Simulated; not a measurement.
Density of states of CdAu (Pm-3m, a = 3.353 Å, b = 3.353 Å, c = 3.353 Å, α = 90.00°, β = 90.00°, γ = 90.00°), in states per eV and primitive cell, averaged over bins of 0.5 eV. The calculation used DFT r2SCAN, scalar-relativistic, plane waves, PAW.

Settings: cutoff 500 eV, Γ-centred mesh 12×12×12 on the computed 2-atom cell, Gaussian smearing of 0.10 eV; no spin polarisation.

The cell is relaxed at this level. The states (both spins) are summed by tetrahedra on a 18×18×18 mesh at the self-consistent density. Energies are bin centres; the table starts no lower than −8 eV and ends at 6 eV, or lower where the solved bands end.

It is a metal at this level.

```csv
E − E_F (eV),total,Au 5d,Au 6s,Cd 5s,Cd 4d
-7.80,0.30,0.02,0.13,0.12,0.03
-7.30,0.39,0.05,0.17,0.14,0.03
-6.80,0.58,0.14,0.22,0.17,0.03
-6.30,1.67,0.96,0.20,0.38,0.11
-5.80,1.01,0.80,0.04,0.11,0.04
-5.30,4.78,4.19,0.22,0.11,0.17
-4.80,4.73,4.40,0.07,0.06,0.13
-4.30,5.59,5.21,0.08,0.09,0.17
-3.80,2.49,2.21,0.09,0.10,0.06
-3.30,0.56,0.32,0.10,0.09,0.01
-2.80,0.50,0.21,0.16,0.07,0.01
-2.30,0.60,0.20,0.22,0.08,0.01
-1.80,0.56,0.12,0.18,0.11,0.01
-1.30,0.58,0.09,0.16,0.13,0.01
-0.80,0.55,0.07,0.14,0.12,0.01
-0.30,0.52,0.06,0.12,0.12,0.01
0.20,0.48,0.04,0.11,0.11,0.01
0.70,0.48,0.03,0.13,0.10,0.01
1.20,0.50,0.03,0.13,0.11,0.01
1.70,0.61,0.03,0.16,0.17,0.01
2.20,0.65,0.03,0.16,0.21,0.01
2.70,0.72,0.03,0.11,0.20,0.00
3.20,0.78,0.03,0.08,0.18,0.00
3.70,0.74,0.02,0.06,0.13,0.00
4.20,0.72,0.02,0.04,0.09,0.00
4.70,0.74,0.01,0.03,0.07,0.00
```

The columns after the total are the Löwdin projections on the occupied valence shells of the potentials. The rest of the total lies in shells that are empty in the free atom, which aren't projected, and between the atoms.

Spin-orbit coupling is left out, which matters for the bands of heavy elements.

Cost: 1 run of about 0.55 core-minutes, on Arm Neoverse V2 (shared hosts).